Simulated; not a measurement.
Structure: a 14-atom cell of In₅CuTe₈ (C2) from a materials database, at its r2SCAN minimum. The symmetry is C2 (No. 5, monoclinic); a = 8.843 Å, b = 12.527 Å, c = 8.837 Å, β = 90.1° in the conventional setting, 34.96 Å³ an atom. In has 4 Te at 2.79–2.87 Å; In has 4 Te at 2.82 Å; In has 4 Te at 2.78–2.87 Å; Cu has 4 Te at 2.60 Å; Te has 1 Cu at 2.60 Å and 2 In at 2.79 Å; Te has 3 In at 2.82–2.87 Å; Te has 1 Cu at 2.60 Å and 2 In at 2.78–2.79 Å (further sites aren't listed).

```
In Cu Te
1.0
     4.42160   -6.26329   -0.00028
     4.42160    6.26329   -0.00028
    -0.00987    0.00000    8.83676
In Cu Te
5 1 8
Direct
  0.51040 0.48960 0.00000
  0.99030 0.00970 0.50000
  0.50048 0.49952 0.50000
  0.51190 0.01159 0.24135
  0.98841 0.48810 0.75865
  0.99907 0.00093 0.00000
  0.89474 0.64273 0.01958
  0.38518 0.11072 0.52344
  0.35727 0.10526 0.98042
  0.88928 0.61482 0.47656
  0.84959 0.10291 0.76778
  0.34241 0.61615 0.24761
  0.89709 0.15041 0.23222
  0.38385 0.65759 0.75239
```

4 runs of the program on this cell differ in the functional (and in the settings that go with it). Levels are in eV from each run's valence top; v1 is the last filled band, c1 the first empty one.

Run A, mean stress 0.0 GPa (compression positive):

| point | v4 | v3 | v2 | v1 | c1 | c2 |
| --- | --- | --- | --- | --- | --- | --- |
| Γ | -0.88 | -0.08 | -0.07 | 0.00 | 0.98 | 1.62 |
| Y | -0.90 | -0.72 | -0.63 | -0.44 | 1.14 | 1.76 |
| M | -1.15 | -0.81 | -0.69 | -0.69 | 1.98 | 2.15 |
| A | -1.17 | -0.76 | -0.43 | -0.05 | 2.13 | 2.28 |

Run B, mean stress +1.2 GPa (compression positive):

| point | v4 | v3 | v2 | v1 | c1 | c2 |
| --- | --- | --- | --- | --- | --- | --- |
| Γ | -0.88 | -0.09 | -0.08 | 0.00 | 0.25 | 0.84 |
| Y | -0.91 | -0.60 | -0.59 | -0.35 | 0.46 | 1.02 |
| M | -1.10 | -0.73 | -0.58 | -0.56 | 1.25 | 1.38 |
| A | -1.05 | -0.74 | -0.39 | -0.04 | 1.38 | 1.50 |

Run C, mean stress -0.2 GPa (compression positive):

| point | v4 | v3 | v2 | v1 | c1 | c2 |
| --- | --- | --- | --- | --- | --- | --- |
| Γ | -0.89 | -0.08 | -0.07 | 0.00 | 1.62 | 2.27 |
| Y | -0.91 | -0.74 | -0.65 | -0.46 | 1.79 | 2.42 |
| M | -1.17 | -0.83 | -0.71 | -0.71 | 2.64 | 2.82 |
| A | -1.20 | -0.77 | -0.44 | -0.05 | 2.80 | 2.96 |

Run D, mean stress 0.0 GPa (compression positive):

| point | v4 | v3 | v2 | v1 | c1 | c2 |
| --- | --- | --- | --- | --- | --- | --- |
| Γ | -0.92 | -0.09 | -0.09 | 0.00 | 0.53 | 1.12 |
| Y | -0.97 | -0.58 | -0.58 | -0.35 | 0.68 | 1.27 |
| M | -1.14 | -0.72 | -0.57 | -0.54 | 1.48 | 1.63 |
| A | -1.02 | -0.78 | -0.40 | -0.03 | 1.62 | 1.75 |

Task: Match the runs to PBE, r2SCAN, HSE06, PBE0.

Result: A is HSE06, B is PBE, C is PBE0, D is r2SCAN. In order of the gap: PBE 0.25, r2SCAN 0.53, HSE06 0.98, PBE0 1.62 eV.

Spin-unpolarised throughout; all numbers are computed.

Spin-orbit coupling is left out, which matters wherever the heavy atoms make up the band edges.

The program warns that its thresholds are loose for a hybrid's stress.

The meshes of the hybrids are coarse, so their gaps aren't converged to the digits shown.

Wall times with 14 atoms in the input: PBE band structure, 13 s; r2SCAN single point, 17 s; PBE relaxation, 32 s; r2SCAN relaxation, 39 s; HSE06 single point, 2.2 min; PBE0 single point, 2.2 min. They ran on one NVIDIA H100 GPU, with 2 threads of AMD EPYC 7R13 (Zen 3). Each time covers all that its run computed. The hosts were shared, and the program was a development build.
